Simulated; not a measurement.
# Li2Se (Fm-3m), a film clamped to a substrate

Computed with an electronic-structure code, DFT PBE, scalar-relativistic, plane waves, PAW. Cutoff 420 eV, Γ-centred 8×8×8 k-points, Gaussian smearing of 0.05 eV. No spin polarisation. Energies are free energies at this smearing, counted from the undisturbed cell; pressure is positive in compression.

The undisturbed cell (as given, not relaxed at this level; it stands at 0.0 GPa):

```
CELL_PARAMETERS angstrom
0.00000 3.00250 3.00250
3.00250 0.00000 3.00250
3.00250 3.00250 0.00000
ATOMIC_POSITIONS crystal
Li 0.25000 0.25000 0.25000
Li 0.75000 0.75000 0.75000
Se 0.00000 0.00000 0.00000
```

The cell (3 atoms, V0 = 54.14 Å³) is strained by p along both x and y and by q along z, fractional coordinates fixed. τp = (1/V0) ∂E/∂p = (σxx + σyy)(1 + p)(1 + q) and τq = (1/V0) ∂E/∂q = σzz(1 + p)², with tension positive.

```csv
p,q,ΔE (meV/atom),τp (GPa),τq (GPa)
0.000,0.000,0.00,-0.05,-0.02
-0.015,0.000,2.27,-2.68,-0.57
0.015,0.000,1.99,2.37,0.46
0.000,-0.015,0.90,-0.59,-1.04
0.000,0.015,0.79,0.45,0.96
```

Problem. Get the second derivatives of the energy density.

Solution. Central differences give A = ∂τp/∂p = 168 GPa (C11 + C22 + 2 C12), C = ∂τq/∂q = 67 GPa (C33) and the cross term B = ∂τq/∂p = 35 GPa (C13 + C23); ∂τp/∂q = 35 GPa must equal B, and any difference shows higher-order terms. The ions are clamped. In a cubic crystal C11 = C = 67, C12 = B/2 = 17.3 GPa and A should be 2(C11 + C12) = 168 GPa; the bulk modulus is (C11 + 2 C12)/3 = 34 GPa.

Problem. A film of this crystal grows with z along the normal on a substrate that imposes p. How does its thickness respond, and what does the misfit cost?

Solution. Count p and q from the stress-free cell. A free surface needs τq = 0, so q = −(B/C) p = -0.52 p. The energy density left is (A − B²/C) p²/2 = M p², with the biaxial modulus M = 75 GPa; a misfit of 1 % costs 0.85 meV/atom, against 0.95 meV/atom if the thickness were held.

At p = 0.030 the energies along q are 8.1 (q = -0.030), 7.2 (q = -0.015), 7.9 (q = 0.000), 10.2 (q = 0.015), 13.9 (q = 0.030) meV/atom.

Problem. Does the linear rule hold at this misfit?

Solution. A parabola through the lowest point and its neighbours has its minimum at q = -0.014, 7.2 meV/atom. With the stress left in the starting cell, τp0 and τq0, linear elasticity gives q = −(τq0 + Bp)/C = -0.015 and E = V0(τp0 p + τq0 q + Ap²/2 + Bpq + Cq²/2)/N = 7.5 meV/atom. The two agree within a tenth in energy.

Timing: 24 of the runs behind this (PBE single point; inputs of 3 atoms) needed 1.6 to 3.4 s of wall time each (median 3 s), on one thread of Arm Neoverse V1 (where recorded). Launch command of the longest: `dft run input.yaml --threads 1 --pin off --max-ram 1228MiB --backend cpu --events-out ev --progress --plain --runs-dir out`. Some hosts were shared, so the times are rough. The program was a development build.
